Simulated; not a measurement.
## Does relaxation matter for the field gradients of Si2N2O?

Start: a measured structure from the Crystallography Open Database (COD), atoms as given.

Space group Cmc2_1 (No. 36); a = 8.8690, b = 5.4930, c = 4.8490 Å.

```csv
site,Wyckoff,site symmetry,x,y,z
Si,8b,1,0.1808,0.8470,0.7310
N,8b,1,0.2177,0.8736,0.3760
O,4a,m..,0.5000,0.2875,0.7700
```

One atom of each set is listed; the run and its k-mesh use a cell of 10 atoms with edges of 5.22, 5.22, 4.85 Å.

The numbers come from a DFT calculation (PBE, plane waves and PAW, scalar-relativistic, 420 eV cutoff, Γ-centred 7×7×6 k-points, Fermi–Dirac smearing 0.02 eV).

The largest force at the start is 2.2 eV/Å. Relaxing the ions at fixed cell moves them by 0.092 Å at most (atom 9, O) and 0.058 Å rms. End positions:

Si (0.1757, 0.8472, 0.7238)
N (0.2141, 0.8746, 0.3766)
O (0.5000, 0.2755, 0.7833)

| site | moved (Å) | first shell before | first shell after | V_zz before (10²¹ V/m²) | η before |
| --- | --- | --- | --- | --- | --- |
| Si | 0.057 | 1 O at 1.65 Å, 3 N at 1.67–1.76 Å | 1 O at 1.63 Å, 3 N at 1.72–1.73 Å | -2.58 | 0.46 |
| N | 0.032 | 3 Si at 1.67–1.76 Å | 3 Si at 1.72–1.73 Å | -4.67 | 0.07 |
| O | 0.092 | 2 Si at 1.65 Å, angle 153° | 2 Si at 1.63 Å, angle 145° | 9.72 | 0.04 |

(1) How do the gradients change?

## Answers

(1) 

```tsv
site	V_zz after	η after	change of V_zz
Si	-0.72	0.67	+1.86
N	-4.80	0.04	-0.13
O	8.82	0.10	-0.90
```

The largest change of V_zz is on Si, from -2.58 to -0.72. In per cent, |V_zz| changes by -72 on Si, +3 on N, -9 on O (all sites that start above 0.5). Where |V_zz| stays above 0.1, η moves most on Si, from 0.46 to 0.67.

Before: At this cell the PBE pressure is 6 GPa (principal stresses up to 11 GPa in size), so with PBE the cell would grow if it were relaxed.

Of two timed runs behind this (inputs of 10 atoms), the shorter took 7.7 s of wall time and the longer 29 s, on 4 threads of Intel Xeon Platinum 8488C (Sapphire Rapids). Launch command: `dft run input.yaml --threads 4 --pin off --max-ram 8192MiB --backend cpu --events-out ev --progress --plain --runs-dir out`. The hosts were shared, so the times are rough. The program was a development build.
